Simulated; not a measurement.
A crystal relaxed with r2SCAN has space group Pnma (No. 62) and a = 5.451 Å, b = 7.624 Å, c = 5.361 Å.

```csv
atom,site,x,y,z
Xx,4c,0.5421,0.7500,0.5087
Ti,4b,0.5000,0.5000,0.0000
O,4c,0.4809,0.7500,0.0767
O,8d,0.7903,0.9598,0.7909
```

With r2SCAN the gap is 2.83 eV and direct, at Γ. HSE06 gives a direct gap of 3.92 eV at Γ. Meshes: r2SCAN 6×4×6, HSE06 4×2×4. r2SCAN's ε∞ is 5.7, 5.6 and 5.6 along x, y and z.

Question: Which element is Xx?
A. Mg
B. Sr
C. Be
D. Ca

Answer: D. Xx is Ca: a 20-atom cell of CaTiO3 (Pnma) from a materials database. Ca has 8 O at 2.34–2.66 Å; Ti has 6 O at 1.95–1.96 Å; O has 2 Ti at 1.95 Å and 2 Ca at 2.34–2.44 Å; O has 2 Ti at 1.96 Å and 3 Ca at 2.37–2.66 Å.

(Simulation; spin polarisation is off.)

The meshes of the hybrids are coarse, so their gaps aren't converged to the digits shown.

For a response run the program warns that the ground state's bands aren't all converged, so ε∞ carries an extra error.

Run times: 7 timed runs behind this (inputs of 20 atoms) took 11 s to 2.5 min of wall time each (median 72 s), on one NVIDIA H100 GPU, with 2 threads of AMD EPYC 7R13 (Zen 3). The hosts were shared, so the times are rough. The program was a development build.
